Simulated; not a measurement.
## Telling polymorphs of RbPH₂O₄ apart by Rb-85

The numbers come from a DFT calculation (PBE, plane waves and PAW, scalar-relativistic, 420 eV cutoff). Q(Rb-85) = 276.0 mb, I = 5/2. The cells come from the Materials Project (computed, not necessarily observed phases), with the atoms as given. Forces reach 0.2 eV/Å in them. Spin–orbit coupling is left out.

Task: Rank the structures by their largest Rb-85 |C_Q|, smallest first.
A. I-42d, 16 atoms in the cell run; Rb site: 8 O at 3.00–3.13 Å
B. P2_1/m, 16 atoms in the cell run; Rb site: 4 O at 2.93–3.00 Å; also 6 O at 3.32–3.43 Å
C. P2_1/c, 32 atoms in the cell run; Rb site: 7 O at 2.89–3.18 Å; also 1 O at 3.59 Å

Result: B (6.97 MHz), A (15.8 MHz), C (22.6 MHz).

Run times: 3 timed runs behind this (inputs of 16 to 32 atoms) took 13 s to 2 min of wall time each, on one thread of Arm Neoverse V1 or Intel Xeon 6975P-C (Granite Rapids). The hosts were shared with other jobs. The program was a development build.
